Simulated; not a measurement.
Structure from Materials Project entry mp-256 (possibly hypothetical), not relaxed further.

An input for LaN: DFT, r2SCAN, all-electron LAPW, scalar-relativistic.

Command: `dft run input.yaml --threads 1 --pin off --max-ram 2048MiB --backend cpu --events-out ev --progress --plain --runs-dir out` The run took about 20 s on 1 thread of a shared machine.

```yaml
crystal:
  lattice:
    - [0.0, 2.6503006132, 2.6503006132]
    - [2.6503006132, 0.0, 2.6503006132]
    - [2.6503006132, 2.6503006132, 0.0]
  atoms:
    - { symbol: La, position: [0.0, 0.0, 0.0] }
    - { symbol: "N", position: [0.5, 0.5, 0.5] }
kpoints:
  mp_grid: { grid: [12, 12, 12] }
  band_path:
    path:
      - [0.0, 0.0, 0.0]
      - [0.5, 0.0, 0.5]
      - [0.625, 0.25, 0.625]
      - [0.375, 0.375, 0.75]
      - [0.0, 0.0, 0.0]
      - [0.5, 0.5, 0.5]
      - [0.5, 0.25, 0.75]
      - [0.5, 0.0, 0.5]
    npoints: 8
scf:
  occupations: { method: fermi_dirac, width: 0.05 }
hamiltonian:
  xc: r2scan
  pseudopotentials: { kind: all_electron, lapw: { basis_error: 0.0005 } }
output:
  forces: true
  stress: true
  eigenvalues: true
  populations: true
  dos: { projected: true, de: 0.2, e_range: [-14, 8] }
```

Set-up and iterations as logged by the program (the results part is left out, to be predicted):

```
La: projections on atomic orbitals take those of the free atom 1s2 2s2 2p6 3s2 3p6 3d10 4s2 4p6 4d10 4f0 5s2 5p6 5d1 6s2, of charge +0.00 (hamiltonian.pseudopotentials.projection_atoms)
N: projections on atomic orbitals take those of the free atom 1s2 2s2 2p3, of charge +0.00 (hamiltonian.pseudopotentials.projection_atoms)
LAPW: plane waves up to 7.696 Å⁻¹, error target 5.0e-4 eV per atom; small_component_spin mean_spin; N in spheres of 1.226 Å, 7 of its electrons in bands, Dirac shells []; La in spheres of 1.424 Å, 29 of its electrons in bands, Dirac shells []
Engine: dft
Pseudopotentials: kind: all_electron
Pseudopotential: La, LAPW, valence charge 29, Koelling and Harmon's equation, gaussian nucleus
Pseudopotential: N, LAPW, valence charge 7, Koelling and Harmon's equation, gaussian nucleus
Functional definition: r2SCAN
  parameter k0 = 0.174
  parameter k1 = 0.065
  parameter a1 = 4.9479
  exchange = r2scan_x(k0 = k0, k1 = k1, a1 = a1)
  correlation = r2scan_c
Crystal: 2 atoms, lattice volume = 37.232 Å³
Basis set: ecut = 225.63245125670238 eV, 283 PW (Γ), exchange–correlation at level 3
Bands: 22, of which v1, the nominal top of the filled ones, is band 18 counted from 1 (17 counted from 0)
Symmetry: 48 space group operations
Space group: Fm-3m (ITA 225), of the structure as read, at distance tolerance 3.3e-5 Å
k-points: 72 of 1728
Non-local potential: La, projectors of the file, none
Non-local potential: N, projectors of the file, none
Initial density: superposition of atomic densities (chi_scale 0.1, normalization cell, long waves kept (reshape's long-wave potential 0.00 eV rms))
Initial wavefunctions: plane waves of lowest kinetic energy (no species holds an atomic orbital)
Functional: x = r2scan, c = r2scan; τ floored in thin density (d = 2e-4 eV/Å³)
iter 1 solved again at ethr=1.48e-2 eV; its pass at ethr=1.00e-1 eV (dr2=5.34e0 eV) is discarded
SCF iter   1: F=—  HF=-232633.125880 eV  |F-HF|=—  |Δ(HF+E_count)|=         —  Δρ=9.16e-2  dr2=5.34e0  dr2_τ=8.79e-1  ethr=1.48e-2  ⟨swp⟩=2.0  Hψ=10693  notcnv=0
SCF iter   2: F=—  HF=-232633.540626 eV  |F-HF|=—  |Δ(HF+E_count)|=   4.15e-1  Δρ=8.24e-2  dr2=4.28e0  dr2_τ=3.73e0  ethr=1.48e-2  ⟨swp⟩=3.3  Hψ=5483  notcnv=0
iter 3 solved again at ethr=5.08e-4 eV; its pass at ethr=1.19e-2 eV (dr2=1.83e-1 eV) is discarded
SCF iter   3: F=—  HF=-232630.955312 eV  |F-HF|=—  |Δ(HF+E_count)|=    2.59e0  Δρ=1.72e-2  dr2=1.83e-1  dr2_τ=1.23e-2  ethr=5.08e-4  ⟨swp⟩=2.2  Hψ=8419  notcnv=0
SCF iter   4: F=—  HF=-232631.007084 eV  |F-HF|=—  |Δ(HF+E_count)|=         —  Δρ=3.20e-3  dr2=6.12e-3  dr2_τ=8.48e-2  ethr=5.08e-4  ⟨swp⟩=3.1  Hψ=5541  notcnv=0  defer=1
the basis was enlarged: its passes take 4.9 MiB over the memory plan, 1 of 1 planned eigensolver slots
SCF iter   5: F=—  HF=-232631.011649 eV  |F-HF|=—  |Δ(HF+E_count)|=   4.57e-3  Δρ=7.64e-3  dr2=3.96e-2  dr2_τ=1.17e-2  ethr=1.70e-5  ⟨swp⟩=3.0  Hψ=5545  notcnv=0
SCF iter   6: F=—  HF=-232630.998969 eV  |F-HF|=—  |Δ(HF+E_count)|=   1.27e-2  Δρ=1.88e-3  dr2=2.43e-3  dr2_τ=1.27e-3  ethr=1.70e-5  ⟨swp⟩=3.0  Hψ=5521  notcnv=0
SCF iter   7: F=—  HF=-232630.998138 eV  |F-HF|=—  |Δ(HF+E_count)|=   8.31e-4  Δρ=4.14e-4  dr2=1.17e-4  dr2_τ=6.84e-6  ethr=6.74e-6  ⟨swp⟩=2.9  Hψ=5164  notcnv=0
SCF iter   8: F=—  HF=-232630.998108 eV  |F-HF|=—  |Δ(HF+E_count)|=   2.96e-5  Δρ=3.50e-5  dr2=8.25e-7  dr2_τ=2.43e-8  ethr=3.24e-7  ⟨swp⟩=3.0  Hψ=5215  notcnv=0
SCF iter   9: F=-232630.998128 eV  HF=-232630.998128 eV  |F-HF|=5.53e-10  |Δ(HF+E_count)|=   1.94e-5  Δρ=2.97e-6  dr2=4.70e-9  dr2_τ=6.96e-11  ethr=2.29e-9  ⟨swp⟩=3.0  Hψ=5620  notcnv=0
```

Task: What pressure will this run report?

Result: 0.38 GPa (positive in compression).

Task: Is there a band gap?

Result: 0.19 eV, direct at X (0.5, 0, 0.5) (so small a gap may close at points that the mesh and path miss).
